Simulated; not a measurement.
How far is PAW off for GaIr?

```yaml
crystal:
  lattice:
    - [3.00400, 0.00000, 0.00000]
    - [0.00000, 3.00400, 0.00000]
    - [0.00000, 0.00000, 3.00400]
  atoms:
    - { symbol: Ga, position: [0.00000, 0.00000, 0.00000] }
    - { symbol: Ir, position: [0.50000, 0.50000, 0.52663] }
```

Atom numbers follow the list: Ga1, Ir2.

The geometry is COD entry 1523837, unchecked; take it as a test cell. The listed cell was then made from it by scaling, straining or moving an atom.

No spin–orbit coupling, which matters for the heavy atoms here.

Levels of theory: DFT, PBE, PAW with the program's default frozen-core files, scalar-relativistic; DFT, PBE, all-electron PAW with datasets made for the crystal, scalar-relativistic; DFT, PBE, all-electron LAPW, scalar-relativistic.

For PAW: a Γ-centred 12×12×12 k mesh, Fermi–Dirac smearing of 0.05 eV, cutoff 420 eV, no spin polarisation. The crystal-made all-electron datasets (AE datasets) take a cutoff of 320 eV at this cell. LAPW targets a basis error of 0.25 meV/atom. The runs share mesh, smearing and spin set-up. Plane-wave (PAW) pressures include the program's estimate of the Pulay term.

Stress and pressure are positive in compression.

The change that made this cell: atom 2 (Ir) moved by (0.0000, 0.0000, 0.0800) Å.

```csv
quantity,PAW,AE datasets,LAPW
pressure (GPa),13.54,13.57,13.57
stress xx (GPa),13.73,13.76,13.75
stress zz (GPa),13.17,13.20,13.20
"force on Ga1, z (eV/Å)",0.562,0.561,0.561
"force on Ir2, z (eV/Å)",-0.562,-0.561,-0.561
```

Timing: 3 timed runs behind this (inputs of 2 atoms) took 5.1 to 86 s of wall time each, on one thread of Intel Xeon 6975P-C (Granite Rapids). Launch command: `dft run input.yaml --threads 1 --pin off --max-ram 2048MiB --backend cpu --events-out ev --progress --plain --runs-dir out`. The hosts were shared, and the program was a development build.
